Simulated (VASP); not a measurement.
# NaFeO2 (R-3m) in VASP: further runs

One crystal, NaFeO2, is run at these levels: PBE; tasks: optical spectrum, density of states, electric field gradients.

Everything below comes from runs of VASP 6.6.1. Logs are shortened: lines on timing, memory, paths and dates and some standing lists are left out, and cuts for length are marked.

### 1 The crystal as given

The structure is trigonal, space group R-3m (No. 166). The conventional cell has a = 3.018 Å, b = 3.018 Å, c = 16.011 Å, α = 90.00°, β = 90.00°, γ = 120.00°. Fe (site symmetry -3m) is surrounded by 6 O at 2.06 Å. Na (site symmetry -3m) is surrounded by 6 O at 2.35 Å. Around O (site symmetry 3m) lie 3 Fe at 2.06 Å and 3 Na at 2.35 Å.

The cell is a database's computed one.

### 2 Optical spectrum, PBE, collinear spin, ferromagnetic start

File INCAR:

```
PREC = Accurate
ENCUT = 520
EDIFF = 1E-7
ISMEAR = 0
SIGMA = 0.02
LREAL = F
LASPH = T
NELM = 120
ALGO = Normal
ISIF = 2
LWAVE = F
LCHARG = F
ISPIN = 2
MAGMOM = 3 0 0 0
LORBIT = 11
LMAXMIX = 4
GGA = PE
LOPTICS = T
NBANDS = 46
NEDOS = 1000
CSHIFT = 0.1
```

File KPOINTS:

```
Automatic mesh
0
Gamma
  10 10 10
```

File POSCAR:

```
NaFeO2
1.0
    1.5090029946      0.8712232851      5.3370547170
   -1.5090029946      0.8712232851      5.3370547170
    0.0000000000     -1.7424465703      5.3370547170
Fe Na O
1 1 2
Direct
    0.5000000000      0.5000000000      0.5000000000
    0.0000000000      0.0000000000      0.0000000000
    0.2348611600      0.2348611600      0.2348611600
    0.7651388400      0.7651388400      0.7651388400
```

Potentials or basis: VASP PAW PBE potentials, release 64 (Fe, Na_pv, O).

Launch:

```sh
$ cat potpaw_PBE.64/Fe/POTCAR potpaw_PBE.64/Na_pv/POTCAR potpaw_PBE.64/O/POTCAR > POTCAR
$ mpirun -np 1 vasp_std > vasp.out
```

OUTCAR:

```text
PREC = Accurate
   ENCUT = 520
   EDIFF = 1E-7
   ISMEAR = 0
   LREAL = F
   LASPH = T
   NELM = 120
   ISIF = 2
   ISPIN = 2
   LORBIT = 11
   GGA = PE

 ion  position               nearest neighbor table
   1  0.500  0.500  0.500-   3 2.06   4 2.06   3 2.06   3 2.06   4 2.06   4 2.06
   2  0.000  0.000  0.000-   4 2.35   4 2.35   3 2.35   3 2.35   4 2.35   3 2.35
   3  0.235  0.235  0.235-   1 2.06   1 2.06   1 2.06   2 2.35   2 2.35   2 2.35
   4  0.765  0.765  0.765-   1 2.06   1 2.06   1 2.06   2 2.35   2 2.35   2 2.35

  LATTYP: Found a trigonal (rhomboedric) cell.
 ALAT       =     5.6142918612
 COS(alpha) =     0.8555158434

  Lattice vectors:

 A1 = (   1.5090029946,   0.8712232851,   5.3370547170)
 A2 = (  -1.5090029946,   0.8712232851,   5.3370547170)
 A3 = (   0.0000000000,  -1.7424465703,   5.3370547170)

Analysis of symmetry for initial positions (statically):
=====================================================================
 Subroutine PRICEL returns:
 Original cell was already a primitive cell.

 Routine SETGRP: Setting up the symmetry group for a
 trigonal (rhombohedral) supercell.

 Subroutine GETGRP returns: Found 12 space group operations
 (whereof 12 operations were pure point group operations)
 out of a pool of 12 trial point group operations.

The static configuration has the point symmetry D_3d.

Analysis of symmetry for dynamics (positions and initial velocities):
=====================================================================
 Subroutine PRICEL returns:
 Original cell was already a primitive cell.

 Routine SETGRP: Setting up the symmetry group for a
 trigonal (rhombohedral) supercell.

 Subroutine GETGRP returns: Found 12 space group operations
 (whereof 12 operations were pure point group operations)
 out of a pool of 12 trial point group operations.

The dynamic configuration has the point symmetry D_3d.

Analysis of structural, dynamic, and magnetic symmetry:
=====================================================================
 Subroutine PRICEL returns:
 Original cell was already a primitive cell.

 Routine SETGRP: Setting up the symmetry group for a
 trigonal (rhombohedral) supercell.

 Subroutine GETGRP returns: Found 12 space group operations
 (whereof 12 operations were pure point group operations)
 out of a pool of 12 trial point group operations.

The overall configuration has the point symmetry D_3d.

 Subroutine INISYM returns: Found 12 space group operations
 (whereof 12 operations are pure point group operations),
 and found     1 'primitive' translations

----------------------------------------------------------------------------------------

                                     Primitive cell

  volume of cell :      42.0991

  direct lattice vectors                    reciprocal lattice vectors
     1.509002995  0.871223285  5.337054717     0.331344604  0.191301896  0.062456420
    -1.509002995  0.871223285  5.337054717    -0.331344604  0.191301896  0.062456420
     0.000000000 -1.742446570  5.337054717     0.000000000 -0.382603793  0.062456420

  length of vectors
     5.614291861  5.614291861  5.614291861     0.387667985  0.387667985  0.387667985

  position of ions in fractional coordinates (direct lattice)
[... 133 lines left out ...]
 E-fermi :   3.7354     XC(G=0): -10.9751

 val. band max:        3.7352727965   @ k =  -0.3000  -0.3000   0.1000
 cond. band min:       3.7383886335   @ k =   0.5000   0.0000   0.0000
 fundamental gap:      0.0031158371
 Fermi energy:         3.7353887608

 spin component 1

 k-point     1 :       0.0000    0.0000    0.0000
  band No.  band energies     occupation
      1     -18.8031      1.00000
      2     -18.6546      1.00000
      3     -18.6546      1.00000
      4     -15.3202      1.00000
      5     -13.9443      1.00000
      6      -2.9544      1.00000
[... 661 lines left out ...]
     24      20.2651      0.00000
     25      21.9730      0.00000

 [... further k-points ...]

 spin component 2

 k-point     1 :       0.0000    0.0000    0.0000
  band No.  band energies     occupation
      1     -18.7799      1.00000
      2     -18.6460      1.00000
      3     -18.6460      1.00000
      4     -14.6959      1.00000
      5     -13.3126      1.00000
      6      -1.8130      1.00000
[... 661 lines left out ...]
     24      20.7333      0.00000
     25      22.5413      0.00000

 [... further k-points ...]

 [bands above 25 left out]

------------------------ aborting loop because EDIFF is reached ----------------------------------------

  FORCE on cell =-STRESS in cart. coord.  units (eV):
  Direction    XX          YY          ZZ          XY          YZ          ZX
  --------------------------------------------------------------------------------------
  -------------------------------------------------------------------------------------
  Total        1.4170809      1.4170809      1.5073769     -0.0000000     -0.0000000      0.0000000
  in kB       53.9302877     53.9302877     57.3667100     -0.0000000     -0.0000000      0.0000000
  external PRESSURE =      55.0757618 kB  Pullay stress =       0.0000000 kB

 VOLUME and BASIS-vectors are now :
 -----------------------------------------------------------------------------
  energy-cutoff  :      520.00
  volume of cell :       42.10
      direct lattice vectors                 reciprocal lattice vectors
     1.509002995  0.871223285  5.337054717     0.331344604  0.191301896  0.062456420
    -1.509002995  0.871223285  5.337054717    -0.331344604  0.191301896  0.062456420
     0.000000000 -1.742446570  5.337054717     0.000000000 -0.382603793  0.062456420

 POSITION                                       TOTAL-FORCE (eV/Angst)
 -----------------------------------------------------------------------------------
      0.00000     -0.00000      8.00558         0.000000      0.000000      0.000000
      0.00000      0.00000      0.00000        -0.000000      0.000000      0.000000
      0.00000     -0.00000      3.76040        -0.000000     -0.000000      0.207808
      0.00000     -0.00000     12.25076        -0.000000      0.000000     -0.207808
 -----------------------------------------------------------------------------------
    total drift:                                0.000000     -0.000000      0.000000

  FREE ENERGIE OF THE ION-ELECTRON SYSTEM (eV)
  ---------------------------------------------------
  free  energy   TOTEN  =       -24.8572790731 eV

  energy  without entropy=      -24.8569868175  energy(sigma->0) =      -24.85713295

 electrical conductivity sigma (Mega S m-1) (frequency dependency in vasprun.xml)
  --------------------------------------------------------------------------------------
       0.001       0.000       0.000
       0.000       0.001      -0.000
       0.000      -0.000       0.000

  frequency dependent IMAGINARY DIELECTRIC FUNCTION (independent particle, no local field effects) density-density
     E(ev)      X         Y         Z        XY        YZ        ZX
  --------------------------------------------------------------------------------------------------------------
     0.00000     0.00000     0.00000     0.00000     0.00000     0.00000     0.00000
     0.79038     0.64242     0.64242     0.04413    -0.00000    -0.00000    -0.00000
     1.58075     2.29014     2.29014     0.23922    -0.00000    -0.00000    -0.00000
     2.37113     5.95283     5.95283     2.28378    -0.00000    -0.00000    -0.00000
     3.16150     3.31875     3.31875     0.70672     0.00000    -0.00000    -0.00000
     3.95188     5.89617     5.89617     3.01319     0.00000    -0.00000     0.00000
[... 92 lines left out ...]
    77.45686     0.00039     0.00039     0.00039    -0.00000    -0.00000     0.00000
    78.24724     0.00037     0.00037     0.00037    -0.00000    -0.00000     0.00000

  frequency dependent      REAL DIELECTRIC FUNCTION (independent particle, no local field effects) density-density
     E(ev)        X           Y           Z          XY          YZ          ZX
  --------------------------------------------------------------------------------------------------------------
     0.00000    14.13484    14.13484     4.70185    -0.00000    -0.00000    -0.00000
     0.79038     6.34081     6.34081     4.84805    -0.00000    -0.00000    -0.00000
     1.58075     8.29388     8.29388     5.58275    -0.00000    -0.00000    -0.00000
     2.37113     5.99853     5.99853     4.59992     0.00000    -0.00000     0.00000
     3.16150     4.88436     4.88436     5.00705    -0.00000    -0.00000     0.00000
     3.95188     3.58061     3.58061     6.54369     0.00000    -0.00000     0.00000
[... 92 lines left out ...]
    77.45686     0.89225     0.89225     0.89156     0.00000     0.00000     0.00000
    78.24724     0.89523     0.89523     0.89456     0.00000     0.00000     0.00000

  frequency dependent IMAGINARY DIELECTRIC FUNCTION (independent particle, no local field effects) current-current
     E(ev)      X         Y         Z        XY        YZ        ZX
  --------------------------------------------------------------------------------------------------------------
     0.00000    33.51498    33.51498     9.37055     0.00000    -0.00000     0.00000
     0.79038     1.98098     1.98098     1.01749     0.00000    -0.00000     0.00000
     1.58075     3.20438     3.20438     0.81889     0.00000    -0.00000     0.00000
     2.37113     6.36309     6.36309     2.58850     0.00000    -0.00000     0.00000
     3.16150     3.56151     3.56151     0.95980     0.00000    -0.00000     0.00000
     3.95188     6.02151     6.02151     3.29414     0.00000    -0.00000     0.00000
[... 92 lines left out ...]
    77.45686     0.00011     0.00011     0.00011    -0.00000    -0.00000     0.00000
    78.24724     0.00010     0.00010     0.00010    -0.00000    -0.00000     0.00000

  frequency dependent      REAL DIELECTRIC FUNCTION (independent particle, no local field effects) current-current
     E(ev)        X           Y           Z          XY          YZ          ZX
  --------------------------------------------------------------------------------------------------------------
     0.00000    10.00029    10.00029     4.69335     0.00000    -0.00000     0.00000
     0.79038     6.34193     6.34193     4.83545     0.00000    -0.00000     0.00000
     1.58075     8.02869     8.02869     5.55095     0.00000    -0.00000     0.00000
     2.37113     5.52317     5.52317     4.40486     0.00000    -0.00000    -0.00000
     3.16150     4.69468     4.69468     4.96210     0.00000    -0.00000    -0.00000
     3.95188     3.28900     3.28900     6.38978    -0.00000    -0.00000     0.00000
[... 92 lines left out ...]
    77.45686     0.89227     0.89227     0.89156     0.00000     0.00000    -0.00000
    78.24724     0.89525     0.89525     0.89457     0.00000     0.00000    -0.00000

 total charge

# of ion       s       p       d       tot
------------------------------------------
    1        0.362   0.508   5.867   6.737
    2        0.067   6.009   0.000   6.076
    3        1.562   3.443   0.000   5.004
    4        1.562   3.443   0.000   5.004
--------------------------------------------------
tot          3.552  13.403   5.867  22.822

 magnetization (x)

# of ion       s       p       d       tot
------------------------------------------
    1        0.022   0.023   3.918   3.963
    2        0.006   0.005   0.000   0.010
    3        0.018   0.330   0.000   0.348
    4        0.018   0.330   0.000   0.348
--------------------------------------------------
tot          0.064   0.687   3.918   4.669
```

It took 24 min on 1 thread of Intel Xeon 6975P-C (Granite Rapids), shared host; peak memory 0.75 GiB.

Results:

| Quantity | Value |
| --- | --- |
| Free energy | -24.8573 eV |
| Pressure | 5.5 GPa |
| Largest force | 0.208 eV/Å |
| Band gap on the k mesh | none (metal or under the smearing width) |
| Net moment | 4.89 μB per cell |
| Site moments | Fe +3.96; Na +0.01; O +0.35 μB |
| Valence electrons inside the program's atomic spheres | Fe 6.74; Na 6.08; O 5.00 |

Forces on the atoms (eV/Å):
```
Fe   0.000  0.000  0.000
Na   0.000  0.000  0.000
O    0.000  0.000  0.208
O    0.000  0.000 -0.208
```

Levels at points of the mesh, in eV from the Fermi level:
Spin up:
```tsv
k point	band 12	band 13	band 14	band 15	band 16	band 17	band 18	band 19	band 20	band 21
(0.00, 0.00, 0.00)	-2.19	-2.00	-2.00	0.03	0.03	3.14	6.94	9.15	15.64	15.64
(0.50, 0.00, 0.00)	-3.30	-3.15	-2.94	-0.62	-0.07	8.41	8.53	9.44	10.49	12.72
(0.50, 0.50, 0.00)	-3.16	-3.02	-3.01	-0.40	-0.05	6.92	8.94	9.43	11.08	12.19
(0.50, 0.50, 0.50)	-2.54	-2.06	-2.06	0.09	0.09	5.21	5.41	8.98	14.45	15.50
```
Spin down:
```tsv
k point	band 8	band 9	band 10	band 11	band 12	band 13	band 14	band 15
(0.00, 0.00, 0.00)	-3.79	-1.57	-1.35	-1.35	0.10	0.10	0.74	2.59
(0.50, 0.00, 0.00)	-3.51	-3.50	-2.71	-2.52	0.00	0.72	0.91	2.25
(0.50, 0.50, 0.00)	-3.51	-3.23	-2.53	-2.40	-0.13	0.72	0.90	2.40
(0.50, 0.50, 0.50)	-3.76	-2.87	-1.42	-1.42	0.10	0.10	0.80	2.63
```

Dielectric function (mean over the directions given):
```tsv
energy (eV)	real part	imaginary part
0.32	5.99	6.22
0.95	6.21	0.42
1.66	7.96	1.82
2.29	5.71	4.51
3.00	4.13	3.03
3.64	5.30	4.81
4.35	2.83	5.05
5.06	1.61	4.91
5.69	0.44	3.24
6.40	1.26	1.90
7.03	0.43	2.71
7.75	0.70	1.49
8.46	1.13	1.37
9.09	1.65	1.13
9.80	1.92	1.11
10.43	1.86	1.27
11.14	2.15	1.51
11.78	2.22	1.64
12.49	1.90	2.29
13.20	1.27	2.28
13.83	1.50	2.08
14.54	1.11	2.45
15.18	0.91	2.29
15.89	0.46	2.12
16.60	0.02	1.96
17.23	0.03	1.51
17.94	0.32	1.34
18.57	0.37	1.10
19.29	0.34	1.30
20.00	0.11	1.03
```

Caveat: spectra need much finer meshes, so this one isn't converged; independent-particle spectra lack excitons; the intraband (Drude) part of a metal's response may be missing; a cell with one magnetic atom can't hold antiferromagnetic order, which such compounds often take; semilocal functionals often make such compounds metallic where correlation or magnetic order opens a gap, which also shifts bond lengths. With open d or f shells a metallic result of PBE can be an artefact of self-interaction; +U or a hybrid may open a gap.

### 3 Density of states, PBE, collinear spin, ferromagnetic start

POSCAR is that of step 2.

File INCAR.step1:

```
ALGO = Normal ; EDIFF = 1E-6
ENCUT = 520 ; GGA = PE
ISIF = 2 ; ISMEAR = 0
ISPIN = 2 ; LASPH = True
LCHARG = True ; LMAXMIX = 4
LREAL = False ; LWAVE = False
MAGMOM = 3 0 0 0 ; NBANDS = 26
NELM = 120 ; PREC = Accurate
SIGMA = 0.02
```

File KPOINTS.step1:

```
k-points
0
Gamma
  10 10 10
```

File INCAR.step2:

```
ALGO = Normal ; EDIFF = 1E-6
ENCUT = 520 ; GGA = PE
ICHARG = 11 ; ISIF = 2
ISMEAR = -5 ; ISPIN = 2
LASPH = True ; LCHARG = False
LMAXMIX = 4 ; LORBIT = 10
LREAL = False ; LWAVE = False
MAGMOM = 3 0 0 0 ; NBANDS = 26
NEDOS = 1001 ; NELM = 120
PREC = Accurate ; SIGMA = 0.02
```

File KPOINTS.step2:

```
k-points
0
Gamma
  15 15 15
```

Potentials or basis: VASP PAW PBE potentials, release 64 (Fe, Na_pv, O).

Launch:

```sh
$ cat potpaw_PBE.64/Fe/POTCAR potpaw_PBE.64/Na_pv/POTCAR potpaw_PBE.64/O/POTCAR > POTCAR
$ cp INCAR.step1 INCAR
$ cp KPOINTS.step1 KPOINTS
$ mpirun -np 1 vasp_std > vasp.out
$ cp INCAR.step2 INCAR
$ cp KPOINTS.step2 KPOINTS
$ mpirun -np 1 vasp_std > vasp.out
```

It took 22 min on 1 thread of Intel Xeon 6975P-C (Granite Rapids), shared host; peak memory 0.71 GiB.

It converged, with:

```
Net moment                                            : 4.89 μB per cell
Site moments                                          : Fe +3.98; Na +0.01; O +0.35 μB
Valence electrons inside the program's atomic spheres : Fe 6.73; Na 6.08; O 5.01
```

Levels at points of the mesh, in eV from the Fermi level:
Spin up:
```
           k point  band 14  band 15  band 16  band 17  band 18  band 19
(0.00, 0.00, 0.00)    -1.99     0.04     0.04     3.14     6.94     9.16
```
Spin down:
```
           k point  band 8  band 9  band 10  band 11  band 12  band 13  band 14  band 15
(0.00, 0.00, 0.00)   -3.79   -1.56    -1.35    -1.35     0.10     0.10     0.75     2.59
```

States per cell in windows of 0.5 eV (zero at the Fermi level; states under -8 eV left out):
| from (eV) | up | down | Fe1_d_down | Fe1_d_up | O3_p_up | O4_p_up | O3_p_down | O4_p_down |
| --- | --- | --- | --- | --- | --- | --- | --- | --- |
| -8.0 | 0.00 | 0.00 | 0.00 | 0.00 | 0.00 | 0.00 | 0.00 | 0.00 |
| -7.5 | 0.00 | 0.00 | 0.00 | 0.00 | 0.00 | 0.00 | 0.00 | 0.00 |
| -7.0 | 0.20 | 0.00 | 0.00 | 0.06 | 0.03 | 0.03 | 0.00 | 0.00 |
| -6.5 | 0.80 | 0.00 | 0.00 | 0.31 | 0.12 | 0.12 | 0.00 | 0.00 |
| -6.0 | 1.41 | 0.12 | 0.01 | 0.68 | 0.20 | 0.20 | 0.03 | 0.03 |
| -5.5 | 1.05 | 0.49 | 0.05 | 0.48 | 0.16 | 0.16 | 0.10 | 0.10 |
| -5.0 | 0.87 | 1.22 | 0.13 | 0.45 | 0.12 | 0.12 | 0.28 | 0.28 |
| -4.5 | 0.66 | 0.29 | 0.06 | 0.48 | 0.05 | 0.05 | 0.07 | 0.07 |
| -4.0 | 0.60 | 1.01 | 0.27 | 0.34 | 0.07 | 0.07 | 0.24 | 0.24 |
| -3.5 | 1.32 | 1.16 | 0.26 | 0.66 | 0.19 | 0.19 | 0.29 | 0.29 |
| -3.0 | 1.15 | 0.72 | 0.07 | 0.39 | 0.25 | 0.25 | 0.21 | 0.21 |
| -2.5 | 0.97 | 0.64 | 0.05 | 0.25 | 0.26 | 0.26 | 0.20 | 0.20 |
| -2.0 | 0.14 | 0.46 | 0.02 | 0.02 | 0.04 | 0.04 | 0.15 | 0.15 |
| -1.5 | 0.03 | 0.04 | 0.00 | 0.01 | 0.00 | 0.00 | 0.02 | 0.02 |
| -1.0 | 1.03 | 0.00 | 0.00 | 0.44 | 0.21 | 0.21 | 0.00 | 0.00 |
| -0.5 | 0.96 | 0.05 | 0.04 | 0.38 | 0.22 | 0.22 | 0.00 | 0.00 |
| 0.0 | 0.03 | 1.11 | 0.94 | 0.01 | 0.01 | 0.01 | 0.04 | 0.04 |
| 0.5 | 0.00 | 2.29 | 1.98 | 0.00 | 0.00 | 0.00 | 0.09 | 0.09 |
| 1.0 | 0.00 | 0.03 | 0.02 | 0.00 | 0.00 | 0.00 | 0.00 | 0.00 |
| 1.5 | 0.00 | 0.16 | 0.11 | 0.00 | 0.00 | 0.00 | 0.01 | 0.01 |
| 2.0 | 0.00 | 1.71 | 1.17 | 0.00 | 0.00 | 0.00 | 0.18 | 0.18 |
| 2.5 | 0.00 | 0.15 | 0.10 | 0.00 | 0.00 | 0.00 | 0.02 | 0.02 |
| 3.0 | 0.00 | 0.00 | 0.00 | 0.00 | 0.00 | 0.00 | 0.00 | 0.00 |
| 3.5 | 0.02 | 0.00 | 0.00 | 0.00 | 0.00 | 0.00 | 0.00 | 0.00 |
| 4.0 | 0.03 | 0.01 | 0.00 | 0.00 | 0.00 | 0.00 | 0.00 | 0.00 |
| 4.5 | 0.05 | 0.03 | 0.00 | 0.00 | 0.00 | 0.00 | 0.00 | 0.00 |
| 5.0 | 0.06 | 0.04 | 0.00 | 0.00 | 0.01 | 0.01 | 0.00 | 0.00 |
| 5.5 | 0.09 | 0.06 | 0.00 | 0.00 | 0.01 | 0.01 | 0.01 | 0.01 |
| 6.0 | 0.12 | 0.09 | 0.00 | 0.00 | 0.01 | 0.01 | 0.01 | 0.01 |
| 6.5 | 0.18 | 0.13 | 0.00 | 0.00 | 0.01 | 0.01 | 0.01 | 0.01 |
| 7.0 | 0.27 | 0.22 | 0.00 | 0.00 | 0.02 | 0.02 | 0.02 | 0.02 |
| 7.5 | 0.24 | 0.23 | 0.00 | 0.00 | 0.02 | 0.02 | 0.02 | 0.02 |

Caveat: a cell with one magnetic atom can't hold antiferromagnetic order, which such compounds often take; semilocal functionals often make such compounds metallic where correlation or magnetic order opens a gap, which also shifts bond lengths; tetrahedron occupations give inexact forces and stress in metals.

(Part 1 of 2 ends here.)
